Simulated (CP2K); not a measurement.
# Si2Ni under changes of volume

One of the cells (13.166 Å³/atom); the others are scaled copies at fixed shape and fractional positions:

```xyz
3
Lattice="3.8226 0.0000 0.0000 1.9113 3.3105 0.0000 1.9113 1.1035 3.1212" Properties=species:S:1:pos:R:3 pbc="T T T"
Ni    0.0000    0.0000    0.0000
Si    5.7339    3.3105    2.3409
Si    1.9113    1.1035    0.7803
```

```yaml
Program: CP2K 2026.2
Functional: PBE
Potentials_or_basis: POTENTIAL_UZH Ni GTH-PBE-q18, Si GTH-PBE-q4; TZVP-MOLOPT-PBE-GTH basis
Density_cutoff: 8844 eV
k_mesh: 9 × 9 × 9
Occupations: fermi-dirac, width 0.05 eV
Spin: collinear spin, ferromagnetic start
Starting_moments: "[1.0, 0.0, 0.0] μB"
```

```csv
volume (Å³/atom),energy over the lowest point (meV/atom),pressure (GPa)
12.376,47.16,14.5
12.639,26.62,10.5
12.902,12.25,6.9
13.166,3.53,3.6
13.429,0.00,0.6
13.692,?,?
13.956,6.81,-4.7
```

Question: What does the run at 13.692 Å³/atom give?

Answer: Energy over the lowest point 1.24 meV/atom; pressure -2.2 GPa.

Worked out: A Birch-Murnaghan fit of order 3 (a polynomial in V^(-2/3)) to the other rows has its minimum at 13.49 Å³/atom with B0 = V·E''(V) = 145 GPa and B' = 3.5. It gives 1.22 meV/atom at 13.692 Å³/atom, against the run's 1.24, and -dE/dV = -2.1 GPa, against -2.2.

Energies are extrapolated to zero smearing.

Caveats: the basis of atomic orbitals isn't converged, which shifts pressures, moduli and gaps.

Cost: 7 timed runs behind this (PBE single point; inputs of 3 atoms) needed 2.5 to 6.1 min of wall time each (median 2.7 min), on one thread of Arm Neoverse V2. Launch command: `OMP_NUM_THREADS=1 cp2k.psmp -i si2ni_eos.inp -o si2ni_eos.out`. The hosts were shared with other jobs, which can slow a run.
